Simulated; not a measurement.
**YN under changes of volume**

One of the cells (18.567 Å³/atom); the others are scaled copies at fixed shape and fractional positions:

```
Y N
1.0
     0.00000    2.64799    2.64799
     2.64799    0.00000    2.64799
     2.64799    2.64799    0.00000
Y N
1 1
Direct
  0.00000 0.00000 0.00000
  0.25000 0.25000 0.25000
```

The cell comes from a database or a generator and needn't be the stable form of this composition.

| Quantity | Value |
| --- | --- |
| Program | unnamed code |
| Functional | LDA |
| Potentials or basis | built-in PAW |
| Cutoff | 420 eV (not typed: the program's choice for these potentials) |
| k mesh | 9 × 9 × 9 |
| Occupations | fermi-dirac, width 0.05 eV |
| Spin | no spin polarisation |

| volume (Å³/atom) | energy over the lowest point (meV/atom) | pressure (GPa) | gap on the mesh (eV) |
| --- | --- | --- | --- |
| 17.453 | 0.00 | -0.2 | 2.17 |
| 17.825 | 3.40 | -2.7 | 2.11 |
| 18.196 | 12.44 | -5.0 | 2.06 |
| 18.567 | 26.47 | -7.1 | 2.01 |
| 18.939 | 45.03 | -8.9 | 1.97 |
| 19.310 | ? | ? | ? |
| 19.681 | 94.15 | -12.1 | 1.87 |

Question: What does the run at 19.310 Å³/atom give?

Answer: Energy over the lowest point 67.77 meV/atom; pressure -10.6 GPa; gap on the mesh 1.92 eV.

Worked out: A Birch-Murnaghan fit of order 3 (a polynomial in V^(-2/3)) to the other rows has its minimum at 17.43 Å³/atom, just outside them, with B0 = V·E''(V) = 125 GPa and B' = 3.7. It gives 67.74 meV/atom at 19.310 Å³/atom, against the run's 67.77, and -dE/dV = -10.6 GPa, against -10.6. A straight line through the other rows of the gap, of slope -2.46 eV per unit of ln V, gives 1.92 eV, against the run's 1.92.

Energies are extrapolated to zero smearing.

Caveats: odd divisions of the mesh miss points on the zone boundary, where band edges often lie, so the gap on the mesh can be too wide; the PAW data sets come from PBE, with cores solved anew for the run's functional, which leaves a small shift of forces and pressure.

A mesh can miss the band edges. Spin-orbit coupling on Y is left out.

Cost: 7 timed runs behind this (LDA single point; inputs of 2 atoms) took 0.95 to 1.3 s of wall time each (median 0.97 s), on 2 threads of Arm Neoverse V1. Launch command: `dft run input.yaml --threads 2 --pin off --max-ram 5632MiB --backend cpu --events-out ev --progress --plain --runs-dir out`. The hosts were shared, and the program was a development build.
